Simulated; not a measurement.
## Computed properties of ZrH

```
CELL_PARAMETERS angstrom
3.24279 0.00000 0.00000
0.00000 3.24279 0.00000
0.00000 0.00000 4.94800
ATOMIC_POSITIONS crystal
Zr 0.00000 0.50000 0.00000
Zr 0.50000 0.00000 0.50000
H 0.00000 0.00000 0.75000
H 0.00000 0.00000 0.25000
```

Atom numbers follow the list: Zr1, Zr2, H3, H4.

The cell is COD entry 1540981, as deposited and not checked against the literature; nothing was relaxed.

Theory: DFT, PBE, all-electron LAPW, scalar-relativistic.

Settings: a Γ-centred 9×9×6 k mesh, Fermi–Dirac smearing of 0.02 eV, basis error target 0.5 meV/atom, no spin polarisation.

* Pressure at this cell: 1.07 GPa
* Band gap: none: bands cross the Fermi level, a metal
* Volume per atom: 13.01 Å³

Question: Predict this quantity. Stress xx, yy, zz (compression positive).

Answer: 0.60, 0.60, 2.02 GPa.

Question: Predict this quantity. Density of states at the Fermi level (0.2 eV bin).

Answer: 2.06 states/eV per cell.

Question: Löwdin charges (with 0.17 e of the cell spilling out of the atomic basis, so their sizes and signs hang on that basis): what does the calculation give?

Answer: Zr1 0.26, H3 -0.18 e.

The run behind this (4 atoms in its input) took 50 s (wall time) on one thread of Arm Neoverse V1. Launch command: `dft run input.yaml --threads 1 --pin off --max-ram 3072MiB --backend cpu --events-out ev --progress --plain --runs-dir out`. The host was shared with other jobs. The program was a development build.
